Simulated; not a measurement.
Geometry optimisation: input, command and trajectory.

```yaml
crystal:
  lattice:
    - [0.0, 3.6473766434, 3.6473766434]
    - [3.6473766434, 0.0, 3.6473766434]
    - [3.7267753186, 3.7267753186, -0.0793986752]
  atoms:
    - { symbol: "Y", position: [0.5, 0.5, 0.5] }
    - { symbol: "Y", position: [0.75, 0.75, 0.75] }
    - { symbol: Rh, position: [0.125, 0.125, 0.125] }
    - { symbol: Rh, position: [0.625, 0.125, 0.125] }
    - { symbol: Rh, position: [0.125, 0.125, 0.625] }
    - { symbol: Rh, position: [0.125, 0.625, 0.125] }
basis:
  ecutwfc: 420
kpoints:
  mp_grid: { grid: [8, 8, 8] }
hamiltonian:
  xc: pbesol
scf:
  occupations: { method: gaussian, width: 0.1 }
output:
  forces: true
  stress: true
  eigenvalues: true
relax:
  adjacent_minimum: "off"
  f_tol: 0.008
  max_steps: 40
  cell: { stress_tol: 0.015, fix: [a, b, gamma] }
```

```bash
dft run input.yaml --threads 1 --pin off --max-ram 2560MiB --backend cpu --events-out ev --progress --plain --runs-dir out
```

Theory: DFT PBEsol, scalar-relativistic, plane waves, PAW.

Of 5 frames 4 are shown, positions in Å and forces in eV/Å; the SCF threshold varies from step to step. Steps run on the plane waves of an earlier cell, with a Pulay correction in the pressure. The basis is chosen afresh for the last frame, the zero of the energies, and at times for earlier ones too; energy and pressure can step there, also at an unchanged geometry. Where two frames share a geometry here, they differ by under 2 meV/atom and 0.3 GPa. The mark taken_back stands on steps that the optimiser undid.

```xyz
6
Lattice="0.0000 3.6474 3.6474 3.6474 0.0000 3.6474 3.7268 3.7268 -0.0794" Properties=species:S:1:pos:R:3:forces:R:3 pbc="T T T" step=1 free_energy_over_end_meV_per_atom=0.65 pressure_GPa=5.40
Y     3.6871    3.6871    3.6077   -0.0976   -0.0976    0.0976
Y     5.5306    5.5306    5.4115    0.0976    0.0976   -0.0976
Rh    0.9218    0.9218    0.9019    0.0000    0.0000    0.0000
Rh    0.9218    2.7455    2.7256    0.0000    0.0000    0.0000
Rh    2.7852    2.7852    0.8622    0.0000    0.0000    0.0000
Rh    2.7455    0.9218    2.7256    0.0000    0.0000    0.0000
6
Lattice="0.0000 3.6474 3.6474 3.6474 0.0000 3.6474 3.7351 3.7351 -0.0877" Properties=species:S:1:pos:R:3:forces:R:3 pbc="T T T" step=2 free_energy_over_end_meV_per_atom=1.65 pressure_GPa=4.95 taken_back
Y     3.6627    3.6627    3.6321    0.1875    0.1875   -0.1875
Y     5.5654    5.5654    5.3767   -0.1875   -0.1875    0.1875
Rh    0.9228    0.9228    0.9009    0.0000    0.0000    0.0000
Rh    0.9228    2.7465    2.7246    0.0000    0.0000    0.0000
Rh    2.7904    2.7904    0.8570    0.0000    0.0000    0.0000
Rh    2.7465    0.9228    2.7246    0.0000    0.0000    0.0000
6
Lattice="0.0000 3.6474 3.6474 3.6474 0.0000 3.6474 3.7398 3.7398 -0.0924" Properties=species:S:1:pos:R:3:forces:R:3 pbc="T T T" step=3 free_energy_over_end_meV_per_atom=0.08 pressure_GPa=4.49
Y     3.6829    3.6829    3.6119   -0.0101   -0.0101    0.0101
Y     5.5511    5.5511    5.3910    0.0101    0.0101   -0.0101
Rh    0.9234    0.9234    0.9003    0.0000    0.0000    0.0000
Rh    0.9234    2.7471    2.7240    0.0000    0.0000    0.0000
Rh    2.7933    2.7933    0.8541    0.0000    0.0000    0.0000
Rh    2.7471    0.9234    2.7240    0.0000    0.0000    0.0000
6
Lattice="0.0000 3.6474 3.6474 3.6474 0.0000 3.6474 3.7351 3.7351 -0.0878" Properties=species:S:1:pos:R:3:forces:R:3 pbc="T T T" step=5 free_energy_over_end_meV_per_atom=0.00 pressure_GPa=4.83
Y     3.6802    3.6802    3.6146    0.0014    0.0014   -0.0014
Y     5.5480    5.5480    5.3942   -0.0014   -0.0014    0.0014
Rh    0.9228    0.9228    0.9009    0.0000    0.0000    0.0000
Rh    0.9228    2.7465    2.7246    0.0000    0.0000    0.0000
Rh    2.7904    2.7904    0.8570    0.0000    0.0000    0.0000
Rh    2.7465    0.9228    2.7246    0.0000    0.0000    0.0000
```

The run took 89 s on 1 thread of Intel(R) Xeon(R) Platinum 8259CL CPU @ 2.50GHz (Skylake/Cascade Lake), with other jobs on the host, peak memory 0.61 GiB.